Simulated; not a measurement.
CrBr2:

```xyz
3
Lattice="3.7447 -1.8311 0.0000 3.7447 1.8311 0.0000 -0.7268 0.0000 6.4659" Properties=species:S:1:pos:R:3 pbc="T T T"
Br    2.0956    0.0000    4.9579
Br    4.6669    0.0000    1.5080
Cr    0.0000    0.0000    0.0000
```

The cell is a database's computed one.

Base run:

| Item | Value |
| --- | --- |
| Program | unnamed code |
| Functional | PBE |
| Potentials or basis | built-in PAW |
| Cutoff | 420 eV (not typed: the program's choice for these potentials) |
| k mesh | 8 × 8 × 4 |
| Occupations | fermi-dirac, width 0.05 eV |
| Spin | collinear spin, ferromagnetic start |
| Starting moments | [0.0, 0.0, 3.0] μB |

Its results: band gap on the k mesh 0.51 eV, indirect (least direct gap 0.71 eV); pressure -0.2 GPa; net moment 4.00 μB per cell; site moments Br -0.02; Cr +3.51 μB; largest force 0.136 eV/Å.

Task: After a change of settings the same cell gave: band gap on the k mesh 1.07 eV, indirect (least direct gap 1.25 eV); pressure -0.7 GPa; net moment 4.00 μB per cell; site moments Br -0.02; Cr +3.57 μB; largest force 0.098 eV/Å. Which change was it?
A. functional from PBE to r2SCAN; cutoff from 420 eV (not typed: the program's choice for these potentials) to 500 eV (not typed: the program's choice for these potentials)
B. spin from collinear spin, ferromagnetic start to collinear spin, random start; moments at the start from [0.0, 0.0, 3.0] to [0.0, 0.0, 0.36]
C. functional from PBE to r2SCAN; cutoff from 420 eV (not typed: the program's choice for these potentials) to 500 eV (not typed: the program's choice for these potentials); hubbard terms from none to Cr d U = 6 eV; hubbard projectors from none to ortho-atomic (the default)

Result: A.

r2SCAN gives the wider gap, since meta-GGAs in the generalised Kohn-Sham scheme recover part of the derivative discontinuity.

Caveats: this functional lacks dispersion, which binds the layers, so the pressure and a relaxed spacing across them are unreliable (some runs); the magnetic or orbital state may not be the lowest (some runs); the PAW data sets come from PBE, with cores solved anew for the run's functional, which leaves a small shift of forces and pressure (some runs); the density of states is complete only up to the lowest level of the last band computed (some runs).

Time and hardware: 11 timed runs behind this (inputs of 3 atoms) took 8.9 s to 5.5 min of wall time each (median 1.9 min), on 2 threads of Arm Neoverse N1. Launch command: `dft run input.yaml --threads 2 --pin off --max-ram 5632MiB --backend cpu --events-out ev --progress --plain --runs-dir out`. The hosts were shared with other jobs. The program was a development build.
